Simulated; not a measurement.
Wanted: the native input for a run.

* Task: single point
* Functional: PBE
* Potentials or basis: built-in PAW
* Cutoff: 420 eV (not typed: the program's choice for these potentials)
* k mesh: 9 × 9 × 4
* Occupations: fermi-dirac, width 0.05 eV
* Spin: no spin polarisation

The system is TiAg.

```xyz
4
Lattice="2.9038 0.0000 0.0000 0.0000 2.9038 0.0000 0.0000 0.0000 8.1327" Properties=species:S:1:pos:R:3 pbc="T T T"
Ag    1.4873   -0.0083    5.1221
Ag    0.0391    1.4394    3.0045
Ti    1.4559    0.0617    0.9443
Ti    0.0113    1.4759    7.1943
```

The cell comes from a database or a generator and needn't be the stable form of this composition.

The cell isn't the ideal one: atoms moved at random, drawn with an rms of 0.05 Å.

The input as run:

input.yaml

```yaml
crystal:
  lattice:
    - [2.90381219, 0.0, 0.0]
    - [0.0, 2.90381219, 0.0]
    - [0.0, 0.0, 8.13270293]
  atoms:
    - { symbol: Ag, position: [0.512178, -0.002853, 0.629818] }
    - { symbol: Ag, position: [0.013473, 0.495691, 0.369432] }
    - { symbol: Ti, position: [0.501383, 0.021251, 0.116106] }
    - { symbol: Ti, position: [0.003884, 0.508278, 0.884613] }
hamiltonian:
  xc: pbe
  pseudopotentials: { kind: paw }
kpoints:
  mp_grid: { grid: [9, 9, 4] }
scf:
  occupations: { method: fermi_dirac, width: 0.05 }
output:
  forces: true
  stress: true
  eigenvalues: true
  write_density: true
  write_potential: true
  elf: true
  volumetric_format: npy
```

Potentials or basis: built-in PAW.

Launch:

```bash
$ dft run input.yaml --threads 2 --pin off --max-ram 5120MiB --backend cpu --events-out ev --progress --plain --runs-dir out
```

Results of the run:

The pressure is 2.2 GPa, the largest force is 0.319 eV/Å and the band gap on the k mesh is none (metal or under the smearing width).

It took 22 s on 2 threads of Arm Neoverse V1, on a shared host, peak memory 0.55 GiB.
